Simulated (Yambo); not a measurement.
# AlAs (F-43m) in Yambo: convergence with wave cutoff

Aim: find how far wave cutoff must go before the results for AlAs settle, at PBEsol. This setting moves, with any that are tied to it; all else stays.

All numbers are computed with Yambo 5.3.0; they aren't measurements. Logs are shortened: lines on timing, memory, paths and dates and some standing lists are left out, and cuts for length are marked.

## Step 1: Starting point

It takes space group F-43m (No. 216, cubic). The conventional cell has a = 5.661 Å, b = 5.661 Å, c = 5.661 Å, α = 90.00°, β = 90.00°, γ = 90.00°. As (site symmetry -43m) has 4 Al at 2.45 Å as nearest neighbours. Al (site symmetry -43m) is surrounded by 4 As at 2.45 Å.

## Step 2: With wave cutoff 20 Ry

g0w00.in

```
gw0
dyson
el_el_corr
rim_cut
HF_and_locXC
ppa
em1d
FFTGvecs= 20 Ry
RandQpts= 1000000
RandGvec= 50 RL
EXXRLvcs= 104 Ry
VXCRLvcs= 104 Ry
Chimod= "HARTREE"
% BndsRnXp
 1 | 93 |
%
NGsBlkXp= 10 Ry
% LongDrXp
 1 | 1 | 1 |
%
PPAPntXp= 27.21138 eV
% GbndRnge
 1 | 93 |
%
GTermKind= "none"
DysSolver= "n"
ExtendOut
% QPkrange
 1 | 1 | 12 | 14 |
 7 | 7 | 12 | 14 |
%
```

scf.in

```
&CONTROL
  calculation = 'scf'
  prefix = 'pwscf'
  outdir = './tmp'
  pseudo_dir = './pseudo'
/
&SYSTEM
  ibrav = 0
  nat = 2
  ntyp = 2
  ecutwfc = 104
  nbnd = 20
  occupations = 'smearing'
  smearing = 'fd'
  degauss = 0.00367493
  force_symmorphic = .true.
/
&ELECTRONS
  conv_thr = 4d-10
  electron_maxstep = 120
  mixing_beta = 0.5
/
ATOMIC_SPECIES
As    74.9216 As.upf
Al    26.9815 Al.upf
CELL_PARAMETERS angstrom
   0.0000000000    2.8304000000    2.8304000000
   2.8304000000    0.0000000000    2.8304000000
   2.8304000000    2.8304000000    0.0000000000
ATOMIC_POSITIONS crystal
As     0.7500000000    0.7500000000    0.7500000000
Al     0.0000000000    0.0000000000    0.0000000000
K_POINTS automatic
8 8 8 0 0 0
```

nscf.in

```
&CONTROL
  calculation = 'nscf'
  prefix = 'pwscf'
  outdir = './tmp'
  pseudo_dir = './pseudo'
/
&SYSTEM
  ibrav = 0
  nat = 2
  ntyp = 2
  ecutwfc = 104
  nbnd = 93
  occupations = 'fixed'
  force_symmorphic = .true.
/
&ELECTRONS
  conv_thr = 1d-08
  diago_full_acc = .true.
  diago_thr_init = 1d-06
/
ATOMIC_SPECIES
As    74.9216 As.upf
Al    26.9815 Al.upf
CELL_PARAMETERS angstrom
   0.0000000000    2.8304000000    2.8304000000
   2.8304000000    0.0000000000    2.8304000000
   2.8304000000    2.8304000000    0.0000000000
ATOMIC_POSITIONS crystal
As     0.7500000000    0.7500000000    0.7500000000
Al     0.0000000000    0.0000000000    0.0000000000
K_POINTS automatic
4 4 4 0 0 0
```

Potentials or basis: PseudoDojo 0.4 SR PBEsol stringent.

On the command line:

```bash
$ OMP_NUM_THREADS=1 pw.x -in scf.in > scf.out
$ OMP_NUM_THREADS=1 pw.x -in nscf.in > nscf.out
$ cd tmp/pwscf.save; p2y; mv SAVE ../..; cd ../..
$ OMP_NUM_THREADS=1 yambo
$ OMP_NUM_THREADS=1 yambo -F g0w00.in -J g0w00 -C g0w00_out
```

Yambo's report:

```text
[... sections 02.01 to 02.04 as in the set-up run ...]

  [02.05] Energies & Occupations
  ==============================

  [X] === General ===
  [X] Electronic Temperature                        :  0.000000  0.000000 [eV K]
  [X] Bosonic    Temperature                        :  0.000000  0.000000 [eV K]
  [X] Finite Temperature mode                       : no
  [X] El. density                                   :  0.57332E+24 [cm-3]
  [X] Fermi Level                                   :  6.900681 [eV]

  [X] === Gaps and Widths ===
  [X] Conduction Band Min                           :  1.324325 [eV]
  [X] Valence Band Max                              :  0.000000 [eV]
  [X] Filled Bands                                  :  13
  [X] Empty Bands                                   :   14   93
  [X] Direct Gap                                    :  1.954471 [eV]
  [X] Direct Gap localized at k                     :  1
  [X] Indirect Gap                                  :  1.324325 [eV]
  [X] Indirect Gap between kpts                     :   1   7
  [X] Last valence band width                       :  2.856595 [eV]
  [X] 1st conduction band width                     :  2.913733 [eV]

 [03] Transferred momenta grid and indexing
 ==========================================

 IBZ Q-points                                      :   8
 BZ  Q-points                                      :   64

 K/Q-points units:
 rlu = crystal or reduced units; cc = cartesian coordinates; iku = interal k-units

 Q [1]          [rlu]:  0.000000  0.000000  0.000000
 Q [2]          [rlu]:  0.81056E-17  0.81056E-17  0.25000
 Q [3]          [rlu]: -0.16211E-16 -0.16211E-16 -0.50000
 Q [4]          [rlu]: -0.97223E-17  0.25000      0.25000
 Q [5]          [rlu]:  0.15221E-16  0.25000      0.50000
 Q [6]          [rlu]: -0.71722E-16  0.25000     -0.25000
 Q [7]          [rlu]:  0.19445E-16 -0.50000     -0.50000
 Q [8]          [rlu]:  0.250000 -0.500000 -0.250000

 [04] Coloumb potential Random Integration (RIM)
 ===============================================

  [04.01] RIM initialization
  ==========================

  * Diagonal components only detected *

  8 x (sBL volume)        :  0.101316 [a.u.]
  sBZ random points       :  1000000
  Points outside the sBZ  :   7968281
  RL volume               :  0.810531 [a.u.]
  Integrated volume       :  0.813757 [a.u.]

  [04.02] RIM integrals
  =====================

  Gamma point sphere radius             :  0.084562 [a.u.]
  Points outside the sphere             :   800476
  [Int_sBZ(q=0) 1/q^2]*(Vol_sBZ)^(-1/3) =:  7.776341
                                 should be <:  7.795600
  [WR./g0w00//ndb.RIM]------------------------------------------------------------
[... 118 lines left out ...]

  Corrections @ K [1] :  [eV]
 <12|nlXC|12> = -13.91232 -0.16131E-16 <12|lXC|12> = -12.11209 -0.18882E-15
 <13|nlXC|13> = -13.91113 -0.54008E-17 <13|lXC|13> = -12.11209  0.18882E-15
 <14|nlXC|14> = -7.733737 -0.14225E-18 <14|lXC|14> = -12.22513  0.18882E-15

  Corrections @ K [7] :  [eV]
 <12|nlXC|12> = -13.64859 -0.90523E-17 <12|lXC|12> = -11.05563  0.14161E-15
 <13|nlXC|13> = -13.64795  0.10803E-17 <13|lXC|13> = -11.05563  0.000000
 <14|nlXC|14> = -4.615854  0.15591E-17 <14|lXC|14> = -8.610980 -0.23602E-16

 [08] Dyson equation: Newton solver
 ==================================

  [08.01] G0W0 (W PPA)
  ====================

  [  GW  ] Bands range     :    1   93
  [GW/PPA] G damping       :  0.100000 [eV]

  QP @ state[ 1 ] K range:  1  1
  QP @ state[ 1 ] b range:  12  14
  QP @ state[ 2 ] K range:   7   7
  QP @ state[ 2 ] b range:  12  14
[... 19 lines left out ...]
   :: Time ordering fails/rest    :  0.500099
   :: Mean rel dev of PP cond     :  0.231052
   Current Q-pt index             :   6
   :: PP condition fails/total    :  0.233754
   :: Time ordering fails/rest    :  0.499701
   :: Mean rel dev of PP cond     :  0.233738
   Current Q-pt index             :   7
   :: PP condition fails/total    :  0.227405
   :: Time ordering fails/rest    :  0.499941
   :: Mean rel dev of PP cond     :  0.227389
   Current Q-pt index             :   8
   :: PP condition fails/total    :  0.226428
   :: Time ordering fails/rest    :  0.499625
   :: Mean rel dev of PP cond     :  0.226413

  [08.02] QP properties and I/O
  =============================

  Legend (energies in eV)
  - B  : Band       - Eo  : bare energy
  - E  : QP energy  - Z   : Renormalization factor
  - So : Sc(Eo)     - S   : Sc(E)
  - dSp: Sc derivative precision

  - lXC: Local XC (Perdew, Burke & Ernzerhof SOL(X)+Perdew, Burke & Ernzerhof SOL(C))
  -nlXC: non-Local XC (Hartree-Fock)

  QP [eV] @ K [1] (iku):  0.000000  0.000000  0.000000
   B=12 Eo= -0.00 E= -0.42 E-Eo= -0.42 Re(Z)=0.80 Im(Z)=-0.134138E-2 nlXC= -13.9123 lXC= -12.1121 So=  1.28190
   B=13 Eo=  0.00 E= -0.42 E-Eo= -0.42 Re(Z)=0.80 Im(Z)=-0.134242E-2 nlXC= -13.9111 lXC= -12.1121 So=  1.28150
   B=14 Eo=  1.95 E=  2.56 E-Eo=  0.61 Re(Z)=0.81 Im(Z)=-0.133087E-2 nlXC= -7.73374 lXC= -12.2251 So= -3.73930

  QP [eV] @ K [7] (iku): -0.500000  0.000000  0.000000
   B=12 Eo= -2.18 E= -2.79 E-Eo= -0.60 Re(Z)=0.79 Im(Z)=-0.172430E-2 nlXC= -13.6486 lXC= -11.0556 So=  1.83269
   B=13 Eo= -2.18 E= -2.79 E-Eo= -0.60 Re(Z)=0.79 Im(Z)=-0.169662E-2 nlXC= -13.6479 lXC= -11.0556 So=  1.83236
   B=14 Eo=  1.32 E=  1.60 E-Eo=  0.27 Re(Z)=0.81 Im(Z)=-0.134678E-2 nlXC= -4.61585 lXC= -8.61098 So= -3.66184

  [WR./g0w00//ndb.QP]-------------------------------------------------------------
   Lattice constants                                :  5.348681  5.348681  5.348681
   Coulomb cutoff potential                         : none
   Electronic Temperature                           :  0.000000 [K]
   Bosonic    Temperature                           :  0.000000 [K]
   Green`s function   energies                      : Perdew, Burke & Ernzerhof SOL(X)+Perdew, Burke & Ernzerhof SOL(C)
   wavefunctions                                    : Perdew, Burke & Ernzerhof SOL(X)+Perdew, Burke & Ernzerhof SOL(C)
   PPA    diel. fun.  energies                      : Perdew, Burke & Ernzerhof SOL(X)+Perdew, Burke & Ernzerhof SOL(C)
   wavefunctions                                    : Perdew, Burke & Ernzerhof SOL(X)+Perdew, Burke & Ernzerhof SOL(C)
   QP tot states                                    :   6
   GW solver                                        : Newton
   GW approximation                                 : PPA
   PPA imaginary Energy                             :  27.21138 ev
   RIM G`s                                          :   51
   RIM random pts                                   :  1000000
   dS/dw steps                                      :  2
   dS/dw step                                       :  0.100000 ev
   X G`s                                            :  181 used
   X G`s                                            :  181 disk
   X bands                                          :    1   93
   X poles                                          :  100.0000 o/o
   X e/h E range                                    : -1.000000 -1.000000 ev
   X Hxc Kernel                                     : HARTREE
   X BZ energy Double Grid                          : no
   X Optical Averaged directions                    : none
   Sc/G bands                                       :    1   93
   Sc/G damping                                     :  0.100000 ev
   Sc bands terminator                              : no
   Sx RL components                                 :   5601

   QP @ state[ 1 ] K range                          :  1  1
   QP @ state[ 1 ] b range                          :  12  14
   QP @ state[ 2 ] K range                          :   7   7
   QP @ state[ 2 ] b range                          :  12  14
   GF energies kind                                 : Perdew, Burke & Ernzerhof SOL(X)+Perdew, Burke & Ernzerhof SOL(C)
   GF WF`s kind                                     : Perdew, Burke & Ernzerhof SOL(X)+Perdew, Burke & Ernzerhof SOL(C)
   Xs energies kind                                 : Perdew, Burke & Ernzerhof SOL(X)+Perdew, Burke & Ernzerhof SOL(C)
   Xs WF`s kind                                     : Perdew, Burke & Ernzerhof SOL(X)+Perdew, Burke & Ernzerhof SOL(C)
```

r_setup:

```text
[02] CORE Variables Setup
 =========================

  [02.01] Unit cells
  ==================

  Cell kind             :  FCC
  Atoms in the cell     :  As  Al
  number of As atoms    :  1
  number of Al atoms    :  1

[... 266 lines left out ...]
  =================

   [03.01.01] Sigma indexes
   ========================

   [WR./SAVE//ndb.kindx]-----------------------------------------------------------
    Fragmentation                                    : no
    Polarization last K ( bz)                        :   64
    Polarization last K (ibz)                        :   8
    QP states                                        :   1   8
    X grid is uniform                                : yes
    Grids (string)                                   :  X S
    Grids (int-vector)                               :  1  0  0  1
```

Wall time 3.1 min (1 thread of Arm Neoverse V1, shared host); peak memory 0.31 GiB.

What came out:

| Property | Result |
| --- | --- |
| Band gap on the k mesh, mean-field level | 1.32 eV, indirect (least direct gap 1.95 eV) |
| Quasiparticle gap | 2.01 eV |
| Least direct quasiparticle gap | 2.98 eV |
| Quasiparticle gap at Γ | 2.98 eV |
| Band gap of the same states before the correction | 1.32 eV |

## Step 3: With wave cutoff 34 Ry

g0w01.in

```
gw0
dyson
el_el_corr
rim_cut
HF_and_locXC
ppa
em1d
FFTGvecs= 34 Ry
RandQpts= 1000000
RandGvec= 50 RL
EXXRLvcs= 104 Ry
VXCRLvcs= 104 Ry
Chimod= "HARTREE"
% BndsRnXp
 1 | 93 |
%
NGsBlkXp= 10 Ry
% LongDrXp
 1 | 1 | 1 |
%
PPAPntXp= 27.21138 eV
% GbndRnge
 1 | 93 |
%
GTermKind= "none"
DysSolver= "n"
ExtendOut
% QPkrange
 1 | 1 | 12 | 14 |
 7 | 7 | 12 | 14 |
%
```

scf.in is that of step 2.

nscf.in is that of step 2.

Potentials or basis: PseudoDojo 0.4 SR PBEsol stringent.

On the command line:

```bash
$ OMP_NUM_THREADS=1 pw.x -in scf.in > scf.out
$ OMP_NUM_THREADS=1 pw.x -in nscf.in > nscf.out
$ cd tmp/pwscf.save; p2y; mv SAVE ../..; cd ../..
$ OMP_NUM_THREADS=1 yambo
$ mkdir -p g0w01; ln -s $PWD/g0w00/ndb.RIM g0w01/
$ OMP_NUM_THREADS=1 yambo -F g0w01.in -J g0w01 -C g0w01_out
```

Wall time 3.1 min (1 thread of Arm Neoverse V1, shared host); peak memory 0.31 GiB.

What came out:

```
Band gap on the k mesh, mean-field level          : 1.32 eV, indirect (least direct gap 1.95 eV)
Quasiparticle gap                                 : 1.85 eV
Least direct quasiparticle gap                    : 2.74 eV
Quasiparticle gap at Γ                            : 2.74 eV
Band gap of the same states before the correction : 1.32 eV
```

## Step 4: With wave cutoff 52 Ry

g0w02.in

```
gw0
dyson
el_el_corr
rim_cut
HF_and_locXC
ppa
em1d
FFTGvecs= 52 Ry
RandQpts= 1000000
RandGvec= 50 RL
EXXRLvcs= 104 Ry
VXCRLvcs= 104 Ry
Chimod= "HARTREE"
% BndsRnXp
 1 | 93 |
%
NGsBlkXp= 10 Ry
% LongDrXp
 1 | 1 | 1 |
%
PPAPntXp= 27.21138 eV
% GbndRnge
 1 | 93 |
%
GTermKind= "none"
DysSolver= "n"
ExtendOut
% QPkrange
 1 | 1 | 12 | 14 |
 7 | 7 | 12 | 14 |
%
```

scf.in is that of step 3.

nscf.in is that of step 3.

On the command line:

```bash
$ OMP_NUM_THREADS=1 pw.x -in scf.in > scf.out
$ OMP_NUM_THREADS=1 pw.x -in nscf.in > nscf.out
$ cd tmp/pwscf.save; p2y; mv SAVE ../..; cd ../..
$ OMP_NUM_THREADS=1 yambo
$ mkdir -p g0w02; ln -s $PWD/g0w00/ndb.RIM g0w02/
$ OMP_NUM_THREADS=1 yambo -F g0w02.in -J g0w02 -C g0w02_out
```

Run time: 3.6 min. Hardware: 1 thread of Arm Neoverse V1, shared host; peak memory 0.33 GiB.

Results (log left out):

```
Band gap on the k mesh, mean-field level          : 1.32 eV, indirect (least direct gap 1.95 eV)
Quasiparticle gap                                 : 1.85 eV
Least direct quasiparticle gap                    : 2.73 eV
Quasiparticle gap at Γ                            : 2.73 eV
Band gap of the same states before the correction : 1.32 eV
```

## Step 5: The series at a glance

```
wave cutoff  quasiparticle gap at the points computed (eV)  peak memory (GiB)
      20 Ry                                          2.011               0.31
      34 Ry                                          1.854               0.31
      52 Ry                                          1.848               0.33
```

Against the tightest run, the quasiparticle gap at the points computed stays within 0.05 eV from 34 Ry on. The tightest run that finished is the yardstick and may itself not be fully converged.

Caveats: all runs use coarse meshes; the screening block or the number of bands is too small for a converged GW gap; this version prints the column dSc/dw multiplied by 27.2.
